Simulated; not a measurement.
# MgAu, one cell by several methods

```
Mg Au
1.0
     3.25900    0.00000    0.00000
     0.00000    3.25900    0.00000
     0.00000    0.00000    3.25900
Mg Au
1 1
Direct
  0.50000 0.50000 0.50000
  0.00000 0.00000 0.00000
```

Atom numbers follow the list: Mg1, Au2.

Conventional cell: a = 3.259 Å, b = 3.259 Å, c = 3.259 Å, α = 90.00°, β = 90.00°, γ = 90.00°. Mg (atom 1) has 8 Au at 2.82 Å as nearest neighbours. Au (atom 2) is surrounded by 8 Mg at 2.82 Å.

The cell is COD entry 9008804, as deposited and not checked against the literature; nothing was relaxed.

No spin–orbit coupling, which matters for the heavy atoms here.

All numbers are computed: DFT, PBEsol, PAW with the program's default frozen-core files, scalar-relativistic; DFT, PBEsol, all-electron LAPW, scalar-relativistic.

For PAW: a Γ-centred 11×11×11 k mesh, Fermi–Dirac smearing of 0.05 eV, cutoff 420 eV, no spin polarisation; the PAW files were made with PBE, and the program remakes their frozen cores for this functional. LAPW targets a basis error of 1 meV/atom. The runs share mesh, smearing and spin set-up. Plane-wave (PAW) pressures include the program's estimate of the Pulay term.

Stress and pressure are positive in compression.

Levels count from the Fermi level.

```
                      quantity     PAW    LAPW
                pressure (GPa)   -0.02   -0.04
highest filled level at Γ (eV)  -4.009  -4.008
  lowest empty level at Γ (eV)   5.421   5.419
highest filled level at X (eV)  -2.522  -2.521
  lowest empty level at X (eV)   7.494   7.486
highest filled level at R (eV)  -3.235  -3.233
  lowest empty level at R (eV)   1.975   1.973
```

PAW's pressure differs from the LAPW value by +0.02 GPa.

Time and hardware: of two timed runs behind this (inputs of 2 atoms), the shorter took 4.5 s of wall time and the longer 12 s, on one thread (processor not recorded). The program was a development build.
